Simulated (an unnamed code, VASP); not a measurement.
# Two plane-wave programs on Sr3SnO

INCAR

```
ALGO     = Normal         # electronic algorithm
EDIFF    = 1E-7           # SCF threshold, eV
EDIFFG   = -0.005         # ionic threshold
ENCUT    = 600            # plane-wave cutoff, eV
GGA      = RP             # functional
IBRION   = 2              # ionic algorithm
ISIF     = 3              # what is computed and relaxed
ISMEAR   = -1             # smearing method
IVDW     = 12             # dispersion correction
LASPH    = True           # aspherical terms in the spheres
LCHARG   = False          # write CHGCAR
LREAL    = False          # projectors in reciprocal space
LWAVE    = False          # write WAVECAR
NELM     = 80             # most SCF steps
NSW      = 60             # ionic steps
PREC     = Accurate       # precision mode
SIGMA    = 0.05           # smearing width, eV
```

The input KPOINTS:

```
k-points
0
Gamma
  5 5 5
```

Contents of POSCAR:

```
Sr3SnO
1.0
    5.1200000000      0.0000000000      0.0000000000
    0.0000000000      5.1200000000      0.0000000000
    0.0000000000      0.0000000000      5.1200000000
Sn Sr O
1 3 1
Direct
    0.0000000000      0.0000000000      0.0000000000
    0.5000000000      0.5000000000      0.0000000000
    0.5000000000      0.0000000000      0.5000000000
    0.0000000000      0.5000000000      0.5000000000
    0.5000000000      0.5000000000      0.5000000000
```

Contents of input.yaml:

```yaml
crystal:
  lattice:
    - [5.12, 0.0, 0.0]
    - [0.0, 5.12, 0.0]
    - [0.0, 0.0, 5.12]
  atoms:
    - { symbol: Sn, position: [0.0, 0.0, 0.0] }
    - { symbol: Sr, position: [0.5, 0.5, 0.0] }
    - { symbol: Sr, position: [0.5, 0.0, 0.5] }
    - { symbol: Sr, position: [0.0, 0.5, 0.5] }
    - { symbol: O, position: [0.5, 0.5, 0.5] }
hamiltonian:
  xc: rpbe
  pseudopotentials: { kind: paw }
  dispersion: d3bj
kpoints:
  mp_grid: { grid: [5, 5, 5] }
scf:
  occupations: { method: fermi_dirac, width: 0.05 }
output:
  forces: true
  stress: true
relax:
  f_tol: 0.01
  max_steps: 40
  cell: { stress_tol: 0.05 }
```

Alike in both runs: task relaxation of cell and atoms; functional RPBE; dispersion D3(BJ); k mesh 5 × 5 × 5; occupations fermi-dirac, width 0.05 eV; no spin polarisation.

```csv
,VASP,unnamed code
version,VASP 6.6.1,unnamed code
potentials or method,"VASP PAW PBE potentials, release 64 (Sn_d, Sr_sv, O)",unnamed-code PAW
plane-wave cutoff (eV),600,420
valence electrons in the cell,50,50
```

VASP gave:

| Item | Value |
| --- | --- |
| gap on the k mesh at the Fermi level, each at its own relaxed structure (eV) | none |
| relaxed volume (Å³/atom) | 21.10 |
| relaxed cell length with the largest relative difference (Å) | 4.725 |
| energy change over the relaxation (meV/atom) | -303 |

Task: What did the unnamed code give for the same quantities?

Result: gap on the k mesh at the Fermi level, each at its own relaxed structure (eV): none; relaxed volume (Å³/atom): 20.97; relaxed cell length with the largest relative difference (Å): 4.715; energy change over the relaxation (meV/atom): -315.

A gap of «none» marks a metal or a gap that the smearing closes.

Caveats: the volume moved by over 15 %; pairwise dispersion overbinds metals, which lowers pressure and volume; the PAW data sets were made with another functional, which shifts forces and pressure a little (VASP); the volume moved by -21 % from the deposited cell, more than functionals usually miss (VASP); the plane-wave basis is chosen anew once the cell has moved, so the energies of steps on either side of that aren't comparable (unnamed code); the volume moved by -22 % from the deposited cell, more than functionals usually miss (unnamed code); the PAW data sets come from PBE, with cores solved anew for the run's functional, which leaves a small shift of forces and pressure (unnamed code).

Run times:

|  | VASP | unnamed code |
| --- | --- | --- |
| wall time | not given | 26 s |
| run on | 1 core | 2 threads |
| processor | Intel Xeon Platinum 8488C (Sapphire Rapids) | Intel Xeon at 2.5 GHz (Skylake/Cascade Lake) |
| launch command | `mpirun -np 1 vasp_std > vasp.out` | `dft run input.yaml --threads 2 --pin off --max-ram 5632MiB --backend cpu --events-out ev --progress --plain --runs-dir out` |

Each run was timed once on a host shared with other jobs, which can slow it. The unnamed code's time covers its whole relaxation, of 8 steps. The unnamed code was a development build. These times show the scale of the cost.
